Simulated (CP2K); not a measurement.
CaO2:

```
Ca O
1.0
     4.08084    0.00000    0.00000
     1.44413    3.81677    0.00000
    -2.76249   -1.90839    2.31948
Ca O
1 2
Direct
  0.50000 0.50000 0.00000
  0.11205 0.11205 0.00000
  0.88795 0.88795 0.00000
```

The cell comes from a database or a generator and needn't be the stable form of this composition.

Base run:

- Program: CP2K 2026.2
- Functional: r2SCAN
- Potentials or basis: POTENTIAL_UZH Ca GTH-PBE-q10, O GTH-PBE-q6; TZVP-MOLOPT-PBE-GTH basis
- Density cutoff: 11565 eV
- k mesh: 11 × 11 × 11
- Occupations: fermi-dirac, width 0.05 eV
- Spin: no spin polarisation

Its results: band gap on the k mesh 3.45 eV, indirect (least direct gap 3.59 eV); pressure 1.0 GPa; largest force 0.318 eV/Å.

Q: After a change of settings the same cell gave: band gap on the k mesh 2.78 eV, indirect (least direct gap 2.94 eV); pressure -0.5 GPa; largest force 0.076 eV/Å. Which change was it?
A. functional from r2SCAN to PBE
B. functional from r2SCAN to AM05
C. functional from r2SCAN to RPBE
D. functional from r2SCAN to PBEsol

A: D.

r2SCAN gives the wider gap, since meta-GGAs in the generalised Kohn-Sham scheme recover part of the derivative discontinuity.

Caveats: the potentials were made for another functional, which shifts forces and pressure; the basis of atomic orbitals isn't converged, which shifts pressures, moduli and gaps.

Cost: 7 timed runs behind this (inputs of 3 atoms) needed 61 s to 1.8 min of wall time each (median 70 s), on one thread of Arm Neoverse V2. For example: PBEsol band structure, 63 s; PBE single point, 70 s; RPBE single point, 71 s; AM05 single point, 71 s; r2SCAN band structure, 1.8 min. Each time covers all that its run computed. The hosts were shared with other jobs.
